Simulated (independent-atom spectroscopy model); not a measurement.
**X-ray optical constants of BaSnF₄**

Material: BaSnF₄, density 5.264 g/cm³ (from a DFT-relaxed cell). Calculated from Henke scattering factors for independent atoms, n = 1 − δ + iβ; rough below about 100 eV and near edges. The attenuation length counts photoabsorption alone, and no critical angle is given where β exceeds 0.3 δ.

Input settings:

```yaml
task: "optics"
elements: ["Ba", "Sn", "F"]
counts: [1, 1, 4]
density: 5.264   # g/cm^3
photon_energy: [103.0, 183.3, 277.0, 334.0, 1486.7, 2293.2, 8047.8, 8290.0, 9150.0, 9251.7]   # eV
```

```csv
hν (eV),δ,β,attenuation length (μm),critical angle (°)
103,1.149e-02,4.696e-02,0.0204,–
183.3,1.506e-02,2.420e-03,0.222,9.94
277,5.888e-03,1.396e-03,0.255,6.22
334,4.079e-03,1.017e-03,0.290,5.18
1486.7,3.774e-04,1.248e-04,0.532,–
2293.2,1.662e-04,2.949e-05,1.46,1.04
8047.8,1.437e-05,1.501e-06,8.17,0.307
8290,1.357e-05,1.347e-06,8.83,0.298
9150,1.118e-05,9.384e-07,11.5,0.271
9251.7,1.094e-05,9.010e-07,11.8,0.268
```

The total electron density is 1.36 per Å³.
